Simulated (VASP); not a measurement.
Set up this calculation in VASP 6.6.1, as the native input.

```
Task                   : single point
Functional             : PBE
Potentials or basis    : VASP PAW PBE potentials, release 64 (Ta_pv, Ru_pv)
Cutoff                 : 520 eV
k mesh                 : 14 × 14 × 14
Occupations            : gaussian, width 0.15 eV
Spin                   : no spin polarisation
Dipole correction      : no
Further INCAR settings : ALGO = Fast; EDIFF = 1e-07; NBANDS = 20
```

The structure of TaRu lies in POSCAR:

```
TaRu
1.0
    3.1736664295      0.0000000000     -0.0872758268
    0.0000000000      3.1736664295      0.0000000000
   -0.0872758268      0.0000000000      3.1736664295
Ta Ru
1 1
Direct
    0.5000000000      0.5000000000      0.5000000000
    0.0000000000      0.0000000000      0.0000000000
```

The cell isn't the ideal one: engineering shear strain xz -0.0550, engineering shear strain yz +0.0000.

These files were run (other wordings do the same):

INCAR

```
SYSTEM = TaRu
ALGO = Fast
EDIFF = 1E-7
ENCUT = 520
GGA = PE
ISIF = 2
ISMEAR = 0
LASPH = .TRUE.
LCHARG = .TRUE.
LELF = .TRUE.
LREAL = .FALSE.
LVHAR = .TRUE.
LWAVE = .FALSE.
NBANDS = 20
NELM = 100
PREC = Accurate
SIGMA = 0.15
```

KPOINTS

```
k-points
0
G
  14 14 14
  0 0 0
```

Potentials or basis: VASP PAW PBE potentials, release 64 (Ta_pv, Ru_pv).

Launch:

```sh
$ cat potpaw_PBE.64/Ta_pv/POTCAR potpaw_PBE.64/Ru_pv/POTCAR > POTCAR
$ mpirun -np 1 vasp_std > vasp.out
```

It gave:

* Pressure: 0.8 GPa
* Band gap on the k mesh: none (metal or under the smearing width)

Wall time 78 s on 1 thread of Intel(R) Xeon(R) 6975P-C (Granite Rapids) (shared host), peak memory 0.37 GiB.
